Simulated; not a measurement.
A relaxation of cell and atoms of Bi₂S₂O (P4/nmm) from a database of computed structures with a plane-wave code, at the level PBEsol. The input holds the cell as the database lists it.

```yaml
crystal:
  lattice:
    - [3.95410139, 0.0, 0.0]
    - [0.0, 3.95410139, 0.0]
    - [0.0, 0.0, 14.05057958]
  atoms:
    - { symbol: Bi, position: [0.0, 0.5, 0.86649583] }
    - { symbol: Bi, position: [0.5, 0.0, 0.13350417] }
    - { symbol: Bi, position: [0.5, 0.0, 0.58909314] }
    - { symbol: Bi, position: [0.0, 0.5, 0.41090686] }
    - { symbol: S, position: [0.5, 0.0, 0.89431341] }
    - { symbol: S, position: [0.0, 0.5, 0.10568659] }
    - { symbol: S, position: [0.0, 0.5, 0.68748752] }
    - { symbol: S, position: [0.5, 0.0, 0.31251248] }
    - { symbol: O, position: [0.0, 0.0, 0.5] }
    - { symbol: O, position: [0.5, 0.5, 0.5] }
kpoints:
  mp_grid: { grid: [6, 6, 2] }
hamiltonian:
  xc: pbesol
scf:
  occupations: { method: fermi_dirac, width: 0.03 }
relax:
  f_tol: 0.01
  cell: {}
  max_steps: 120
output:
  write_density: true
  write_potential: true
  elf: true
  volumetric_format: npy
```

The trajectory has 7 recorded frames, each with positions in Å and forces in eV/Å. Some frames, the last among them, repeat a geometry solved again on a basis re-selected at its cell; pressure is positive in compression.

Step 1: energy 0.0 meV/atom from step 1, largest force component 0.131 eV/Å, pressure -1.37 GPa
```xyz
10
Lattice="3.9541 0.0000 0.0000 0.0000 3.9541 0.0000 0.0000 0.0000 14.0506" Properties=species:S:1:pos:R:3:forces:R:3 pbc="T T T"
Bi    0.0000    1.9771   12.1748    0.0000    0.0000    0.0287
Bi    1.9771    0.0000    1.8758    0.0000    0.0000   -0.0287
Bi    1.9771    0.0000    8.2771    0.0000    0.0000    0.1314
Bi    0.0000    1.9771    5.7735    0.0000    0.0000   -0.1314
S     1.9771    0.0000   12.5656    0.0000    0.0000    0.0379
S     0.0000    1.9771    1.4850    0.0000    0.0000   -0.0379
S     0.0000    1.9771    9.6596    0.0000    0.0000   -0.1147
S     1.9771    0.0000    4.3910    0.0000    0.0000    0.1147
O     0.0000    0.0000    7.0253    0.0000    0.0000    0.0000
O     1.9771    1.9771    7.0253    0.0000    0.0000    0.0000
```

Step 2 (rejected): energy +14.5 meV/atom from step 1, largest force component 0.628 eV/Å, pressure +3.04 GPa
```xyz
10
Lattice="3.8897 0.0000 0.0000 0.0000 3.8897 0.0000 0.0000 0.0000 13.5631" Properties=species:S:1:pos:R:3:forces:R:3 pbc="T T T"
Bi    0.0000    1.9448   11.7185    0.0000    0.0000    0.1023
Bi    1.9448    0.0000    1.8446    0.0000    0.0000   -0.1023
Bi    1.9448    0.0000    8.0724    0.0000    0.0000   -0.6283
Bi    0.0000    1.9448    5.4907    0.0000    0.0000    0.6283
S     1.9448    0.0000   12.1612    0.0000    0.0000   -0.1002
S     0.0000    1.9448    1.4019    0.0000    0.0000    0.1002
S     0.0000    1.9448    9.2053    0.0000    0.0000    0.5892
S     1.9448    0.0000    4.3578    0.0000    0.0000   -0.5892
O     0.0000    0.0000    6.7816    0.0000    0.0000    0.0000
O     1.9448    1.9448    6.7816    0.0000    0.0000    0.0000
```

Problem. Estimate where the relaxation ends.

Solution.
Step 3: energy -3.0 meV/atom from step 1, largest force component 0.031 eV/Å, pressure -0.18 GPa
```xyz
10
Lattice="3.9344 0.0000 0.0000 0.0000 3.9344 0.0000 0.0000 0.0000 13.9118" Properties=species:S:1:pos:R:3:forces:R:3 pbc="T T T"
Bi    0.0000    1.9672   12.0576    0.0000    0.0000    0.0308
Bi    1.9672    0.0000    1.8542    0.0000    0.0000   -0.0308
Bi    1.9672    0.0000    8.2161    0.0000    0.0000   -0.0067
Bi    0.0000    1.9672    5.6957    0.0000    0.0000    0.0067
S     1.9672    0.0000   12.4577    0.0000    0.0000    0.0032
S     0.0000    1.9672    1.4541    0.0000    0.0000   -0.0032
S     0.0000    1.9672    9.5431    0.0000    0.0000    0.0247
S     1.9672    0.0000    4.3687    0.0000    0.0000   -0.0247
O     0.0000    0.0000    6.9559    0.0000    0.0000    0.0000
O     1.9672    1.9672    6.9559    0.0000    0.0000    0.0000
```

Step 4: energy -3.2 meV/atom from step 1, largest force component 0.021 eV/Å, pressure 0.00 GPa
```xyz
10
Lattice="3.9313 0.0000 0.0000 0.0000 3.9313 0.0000 0.0000 0.0000 13.8911" Properties=species:S:1:pos:R:3:forces:R:3 pbc="T T T"
Bi    0.0000    1.9657   12.0485    0.0000    0.0000    0.0213
Bi    1.9657    0.0000    1.8426    0.0000    0.0000   -0.0213
Bi    1.9657    0.0000    8.2067    0.0000    0.0000   -0.0085
Bi    0.0000    1.9657    5.6844    0.0000    0.0000    0.0085
S     1.9657    0.0000   12.4460    0.0000    0.0000   -0.0042
S     0.0000    1.9657    1.4451    0.0000    0.0000    0.0042
S     0.0000    1.9657    9.5347    0.0000    0.0000    0.0107
S     1.9657    0.0000    4.3564    0.0000    0.0000   -0.0107
O     0.0000    0.0000    6.9456    0.0000    0.0000    0.0000
O     1.9657    1.9657    6.9456    0.0000    0.0000    0.0000
```

Step 5: energy -3.2 meV/atom from step 1, largest force component 0.035 eV/Å, pressure -0.03 GPa
```xyz
10
Lattice="3.9329 0.0000 0.0000 0.0000 3.9329 0.0000 0.0000 0.0000 13.8712" Properties=species:S:1:pos:R:3:forces:R:3 pbc="T T T"
Bi    0.0000    1.9665   12.0420    0.0000    0.0000   -0.0349
Bi    1.9665    0.0000    1.8293    0.0000    0.0000    0.0349
Bi    1.9665    0.0000    8.1957    0.0000    0.0000    0.0049
Bi    0.0000    1.9665    5.6755    0.0000    0.0000   -0.0049
S     1.9665    0.0000   12.4278    0.0000    0.0000   -0.0003
S     0.0000    1.9665    1.4434    0.0000    0.0000    0.0003
S     0.0000    1.9665    9.5247    0.0000    0.0000    0.0346
S     1.9665    0.0000    4.3466    0.0000    0.0000   -0.0346
O     0.0000    0.0000    6.9356    0.0000    0.0000    0.0000
O     1.9665    1.9665    6.9356    0.0000    0.0000    0.0000
```

Step 6: energy -3.2 meV/atom from step 1, largest force component 0.006 eV/Å, pressure -0.01 GPa
```xyz
10
Lattice="3.9338 0.0000 0.0000 0.0000 3.9338 0.0000 0.0000 0.0000 13.8632" Properties=species:S:1:pos:R:3:forces:R:3 pbc="T T T"
Bi    0.0000    1.9669   12.0336    0.0000    0.0000    0.0021
Bi    1.9669    0.0000    1.8296    0.0000    0.0000   -0.0021
Bi    1.9669    0.0000    8.1913    0.0000    0.0000    0.0042
Bi    0.0000    1.9669    5.6719    0.0000    0.0000   -0.0042
S     1.9669    0.0000   12.4210    0.0000    0.0000   -0.0063
S     0.0000    1.9669    1.4422    0.0000    0.0000    0.0063
S     0.0000    1.9669    9.5199    0.0000    0.0000    0.0006
S     1.9669    0.0000    4.3433    0.0000    0.0000   -0.0006
O     0.0000    0.0000    6.9316    0.0000    0.0000    0.0000
O     1.9669    1.9669    6.9316    0.0000    0.0000    0.0000
```

Step 7: energy -2.8 meV/atom from step 1, largest force component 0.006 eV/Å, pressure -0.04 GPa
```xyz
10
Lattice="3.9338 0.0000 0.0000 0.0000 3.9338 0.0000 0.0000 0.0000 13.8632" Properties=species:S:1:pos:R:3:forces:R:3 pbc="T T T"
Bi    0.0000    1.9669   12.0336    0.0000    0.0000    0.0022
Bi    1.9669    0.0000    1.8296    0.0000    0.0000   -0.0022
Bi    1.9669    0.0000    8.1913    0.0000    0.0000    0.0050
Bi    0.0000    1.9669    5.6719    0.0000    0.0000   -0.0050
S     1.9669    0.0000   12.4210    0.0000    0.0000   -0.0063
S     0.0000    1.9669    1.4422    0.0000    0.0000    0.0063
S     0.0000    1.9669    9.5199    0.0000    0.0000    0.0006
S     1.9669    0.0000    4.3433    0.0000    0.0000   -0.0006
O     0.0000    0.0000    6.9316    0.0000    0.0000    0.0000
O     1.9669    1.9669    6.9316    0.0000    0.0000    0.0000
```

The walk took 6 steps, besides SCFs solved again on a fresh basis, and changed the volume by -2.3 %. The last SCF, on a fresh basis, lies 2.8 meV an atom below the first. At the end: space group P4/nmm (No. 129), tetragonal; conventional cell a = 3.934 Å, c = 13.863 Å, 21.45 Å³ an atom. Around Bi lie 6 S at 2.51–3.27 Å; around Bi lie 4 O at 2.34 Å and 4 S at 3.08 Å; around S lie 5 Bi at 2.81–3.27 Å; around S lie 5 Bi at 2.51–3.08 Å; around O lie 4 Bi at 2.34 Å.

Run as `dft run input.yaml --threads 4 --pin off --max-ram 4608MiB --backend cpu --events-out ev --progress --plain --runs-dir out`. It took 40 s on 4 threads of Arm Neoverse V1, on a shared host, load about 1.6 per core; peak host memory 0.71 GiB.

Calculated for a static, non-magnetic cell.
